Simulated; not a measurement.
Wanted: the native input for a run.

* Task: single point
* Functional: PBE
* Potentials or basis: built-in PAW
* Cutoff: 420 eV (not typed: the program's choice for these potentials)
* k mesh: 8 × 8 × 8
* Occupations: fermi-dirac, width 0.05 eV
* Spin: no spin polarisation

ScAg:

```
Ag Sc
1.0
     3.41200    0.00000    0.00000
     0.00000    3.41200    0.00000
     0.00000    0.00000    3.41200
Ag Sc
1 1
Direct
  0.00000 0.00000 0.00000
  0.50000 0.50000 0.50000
```

These files were run (other wordings do the same):

input.yaml

```yaml
crystal:
  lattice:
    - [3.412, 0.0, 0.0]
    - [0.0, 3.412, 0.0]
    - [0.0, 0.0, 3.412]
  atoms:
    - { symbol: Ag, position: [0.0, 0.0, 0.0] }
    - { symbol: Sc, position: [0.5, 0.5, 0.5] }
hamiltonian:
  xc: pbe
  pseudopotentials: { kind: paw }
kpoints:
  mp_grid: { grid: [8, 8, 8] }
scf:
  occupations: { method: fermi_dirac, width: 0.05 }
output:
  forces: true
  stress: true
  eigenvalues: true
```

Potentials or basis: built-in PAW.

Launch:

```sh
$ dft run input.yaml --threads 2 --pin off --max-ram 5120MiB --backend cpu --events-out ev --progress --plain --runs-dir out
```

Results of the run:

```yaml
Pressure: 1.8 GPa
Band_gap_on_the_k_mesh: none (metal or under the smearing width)
```

Wall time 0.88 s on 2 threads of Intel(R) Xeon(R) Platinum 8259CL CPU @ 2.50GHz (Skylake/Cascade Lake) (shared host), peak memory 0.38 GiB.
